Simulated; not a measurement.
**Fe3Ge: the effect of functional**

Crystal: Fe3Ge.

```xyz
4
Lattice="3.6605 0.0000 0.0000 0.0000 3.6605 0.0000 0.0000 0.0000 3.6605" Properties=species:S:1:pos:R:3 pbc="T T T"
Ge    0.0000    0.0000    0.0000
Fe    1.8303    0.0000    1.8303
Fe    1.8303    1.8303    0.0000
Fe    0.0000    1.8303    1.8303
```

The cell comes from a database or a generator and needn't be the stable form of this composition.

Alike in all runs:

* Program: an electronic-structure code
* Task: band structure
* Potentials or basis: all-electron LAPW, scalar-relativistic
* Cutoff: 258 eV (chosen from the basis error)
* Basis error allowed: 0.002 eV/atom
* k mesh: 7 × 7 × 7
* Occupations: fermi-dirac, width 0.05 eV
* Spin: collinear spin, ferromagnetic start
* Starting moments: [0.0, 3.0, 3.0, 3.0] μB

```csv
functional,pressure (GPa),moment (μB)
PBEsol,?,?
LDA,-18.4,6.28
r2SCAN,1.3,7.92
```

Q: What does the run with functional PBEsol give?

A: Pressure -11.6 GPa; moment 6.41 μB.

Wall time of the runs with 4 atoms in the input: LDA band structure, 18 s; PBEsol band structure, 19 s; r2SCAN band structure, 31 s. They ran on 4 threads of Arm Neoverse V1. The times give a sense of scale, and aren't a controlled comparison. The hosts were shared, so the times are rough. The program was a development build.
